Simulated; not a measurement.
What does this script print? It uses the Python package of the program (0.2.0).

`plan_gamo4se4s4.py`:
```python
# -*- coding: utf-8 -*-
"""What the engine would do for GaMo4Se4S4, without solving."""

import dft as az
from pymatgen.core import Lattice, Structure
from pymatgen.io.ase import AseAtomsAdaptor


def main():
    pmg_structure = Structure(
        Lattice([(0.0, 5.086162, 5.086162), (5.086162, 0.0, 5.086162), (5.086162, 5.086162, 0.0)]),
        ["Ga", "Mo", "Mo", "Mo", "Mo", "Se", "Se", "Se", "Se", "S", "S", "S", "S"],
        [
            (0.0, 0.0, 0.0),
            (0.59873067, 0.59873067, 0.59873067),
            (0.203808, 0.59873067, 0.59873067),
            (0.59873067, 0.59873067, 0.203808),
            (0.59873067, 0.203808, 0.59873067),
            (0.86312133, 0.86312133, 0.86312133),
            (0.410636, 0.86312133, 0.86312133),
            (0.86312133, 0.86312133, 0.410636),
            (0.86312133, 0.410636, 0.86312133),
            (0.37037767, 0.37037767, 0.37037767),
            (0.888867, 0.37037767, 0.37037767),
            (0.37037767, 0.37037767, 0.888867),
            (0.37037767, 0.888867, 0.37037767),
        ],
    )
    structure = az.Crystal.from_ase(AseAtomsAdaptor.get_atoms(pmg_structure))

    job = (
        structure.calculation()
        .functional("LDA")
        .pseudopotentials("paw")
        .kpoints(density=3.4)
        .occupations("Gaussian", width=0.1)
    )
    session = job.session()
    print("features:", ", ".join(session.active_features))
    print("SCF threshold (eV):", session.dr2_threshold)
    planned = session.plan(dry_run=True)
    told = planned.describe()
    for name in ("ecut_ev", "ecutrho_ev", "n_bands", "nominal_top_band", "n_pw_range", "fft_dense", "fft_smooth", "n_sym_ops", "cell_volume_ang3"):
        print(f"{name:18s} {told[name]}")
    print("irreducible k-points and weights")
    for k, weight in zip(told.kpoints_frac, told.kweights):
        print(f"  {k[0]:8.4f} {k[1]:8.4f} {k[2]:8.4f}  {weight:.5f}")


if __name__ == "__main__":
    main()
```

```console
$ python plan_gamo4se4s4.py
DeckWarning: basis.ecutwfc = 420 eV, auto-derived from the records' recommended cutoffs: set by Ga (normal level)
features: AnyPaw, Paw, LdaXc, FractionalOccupations, GaussianSmearing
SCF threshold (eV): None
ecut_ev            420.0
ecutrho_ev         1680.0
n_bands            92
nominal_top_band   79
n_pw_range         [5065, 5168]
fft_dense          [50, 50, 50]
fft_smooth         [50, 50, 50]
n_sym_ops          24
cell_volume_ang3   263.14829602178236
irreducible k-points and weights
    0.0000   0.0000   0.0000  0.01562
    0.0000   0.0000   0.2500  0.12500
    0.0000   0.0000  -0.5000  0.06250
    0.0000   0.2500   0.2500  0.09375
    0.0000   0.2500  -0.5000  0.37500
    0.0000   0.2500  -0.2500  0.18750
    0.0000  -0.5000  -0.5000  0.04688
    0.2500  -0.5000  -0.2500  0.09375
```
(Warnings from the package without file and line.)

The structure comes from a database and needn't be a stable phase.

(A comment or docstring line of the script was reworded after the run, the code is as it ran.)

The run behind this (13 atoms in its input) took 1 s on one thread of Arm Neoverse V2. The host was shared, so the time is rough. The program was a development build.
